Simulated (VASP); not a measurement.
A run of VASP 6.6.1:

File INCAR:

```
SYSTEM = H8N2O
PREC = Accurate ; ENCUT = 520
EDIFF = 1E-8 ; ISMEAR = -1
SIGMA = 0.02 ; LREAL = Auto
LASPH = .TRUE. ; NELM = 80
ALGO = Fast ; ISIF = 2
LWAVE = .FALSE. ; LCHARG = .FALSE.
GGA = PE ; LEFG = .TRUE.
NBANDS = 76
```

KPOINTS

```
regular mesh
0
G
  3 5 3
  0 0 0
```

The input POSCAR:

```
H8N2O
1.0
    8.8243050000      0.0000000000      0.0000000000
    0.0000000000      4.4434970000      0.0000000000
    0.0000000000      0.0000000000      8.7588020000
H N O
32 8 4
Direct
    0.8534650000      0.2500000000      0.3003130000
    0.8310130000      0.5502630000      0.4983580000
    0.5875300000      0.5654150000      0.3696410000
    0.5684510000      0.2500000000      0.5843580000
    0.5875300000      0.9345850000      0.3696410000
    0.8310130000      0.9497370000      0.4983580000
    0.6818380000      0.2500000000      0.1711400000
    0.0195310000      0.2500000000      0.4261950000
    0.3534650000      0.2500000000      0.1996870000
    0.1818380000      0.2500000000      0.3288600000
    0.0875300000      0.5654150000      0.1303590000
    0.3310130000      0.5502630000      0.0016420000
    0.0684510000      0.2500000000      0.9156420000
    0.5195310000      0.2500000000      0.0738050000
    0.3310130000      0.9497370000      0.0016420000
    0.0875300000      0.9345850000      0.1303590000
    0.1465350000      0.7500000000      0.6996870000
    0.1689870000      0.4497370000      0.5016420000
    0.4124700000      0.4345850000      0.6303590000
    0.9804690000      0.7500000000      0.5738050000
    0.1689870000      0.0502630000      0.5016420000
    0.4124700000      0.0654150000      0.6303590000
    0.4315490000      0.7500000000      0.4156420000
    0.3181620000      0.7500000000      0.8288600000
    0.6465350000      0.7500000000      0.8003130000
    0.6689870000      0.0502630000      0.9983580000
    0.9315490000      0.7500000000      0.0843580000
    0.8181620000      0.7500000000      0.6711400000
    0.6689870000      0.4497370000      0.9983580000
    0.4804690000      0.7500000000      0.9261950000
    0.9124700000      0.0654150000      0.8696410000
    0.9124700000      0.4345850000      0.8696410000
    0.6363580000      0.2500000000      0.0621790000
    0.1363580000      0.2500000000      0.4378210000
    0.3636420000      0.7500000000      0.9378210000
    0.8636420000      0.7500000000      0.5621790000
    0.4780000000      0.2500000000      0.6576370000
    0.9780000000      0.2500000000      0.8423630000
    0.5220000000      0.7500000000      0.3423630000
    0.0220000000      0.7500000000      0.1576370000
    0.7930880000      0.2500000000      0.3938690000
    0.2930880000      0.2500000000      0.1061310000
    0.2069120000      0.7500000000      0.6061310000
    0.7069120000      0.7500000000      0.8938690000
```

Potentials or basis: VASP PAW PBE potentials, release 64 (H, N, O).

Launch:

```bash
$ cat potpaw_PBE.64/H/POTCAR potpaw_PBE.64/N/POTCAR potpaw_PBE.64/O/POTCAR > POTCAR
$ mpirun -np 1 vasp_std > vasp.out
```

Hardware: 1 thread of Intel(R) Xeon(R) Platinum 8259CL CPU @ 2.50GHz (Skylake/Cascade Lake), on a shared host.

Estimate the wall time of this run.

It took 12 min on 1 thread of Intel(R) Xeon(R) Platinum 8259CL CPU @ 2.50GHz (Skylake/Cascade Lake) (shared host), peak memory 0.54 GiB. Counts: scf iterations 20, k points 12.
